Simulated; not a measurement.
# What is wrong with this input? (Al$_{3}$Cu)

The input below was meant for crystalline Al$_{3}$Cu, with PBE, plane waves and PAW.

```yaml
crystal:
  lattice:
    - [2.7784054294, 0.0, 0.0]
    - [0.0, 2.7784054294, 0.0]
    - [0.0, 0.0, 7.51340341]
  atoms:
    - { symbol: Al, position: [0.0, 0.0, 0.5] }
    - { symbol: Al, position: [0.5, 0.5, 0.22611551] }
    - { symbol: Al, position: [0.5, 0.5, 0.77388449] }
    - { symbol: Cu, position: [0.0, 0.0, 0.0] }
basis:
  ecutwfc: 420
kpoints:
  mp_grid: { grid: [16, 16, 6] }
hamiltonian:
  xc: pbe
  hubbard: { sites: [{ species: Al, l: d, u_eff: 4.0 }] }
scf:
  occupations: { method: gaussian, width: 0.1 }
output:
  forces: true
  stress: true
  eigenvalues: true
```

Command:

```bash
dft run input.yaml --threads 1 --pin off --max-ram 2560MiB --backend cpu --events-out ev --progress --plain --runs-dir out
```

Output, shortened:

```text
Error: inconsistent input (hamiltonian.hubbard.sites[].l, hamiltonian.hubbard.sites[].shell): the file of Al doesn't list 3d, and it can't be added: PBE doesn't bind the shell 3d of the free atom, whose level lies at +0.50 eV. Type an atom or ion with it (hamiltonian.pseudopotentials.projection_atoms), take another file or name another shell
```

Question: What is the cause?
A. A Hubbard U on a shell that the atom lacks
B. Two atoms' positions swapped
C. A total moment locked at a wrong value
D. A cutoff far under the potentials' need
E. A relaxation cut at too few steps

Answer: A. The term needs an orbital to project on. The cure is the entry removed.

Fix:

```diff
 hamiltonian:
-  hubbard: { sites: [{ species: Al, l: d, u_eff: 4.0 }] }
```

With the mended input the run converges and gives a pressure of 3.84 GPa, a largest force of 0.079 eV/Å, no gap.

The mended run took 25 s on 1 thread of Intel(R) Xeon(R) Processor @ 2.50GHz (Skylake/Cascade Lake), with other jobs on the host, peak memory 0.46 GiB.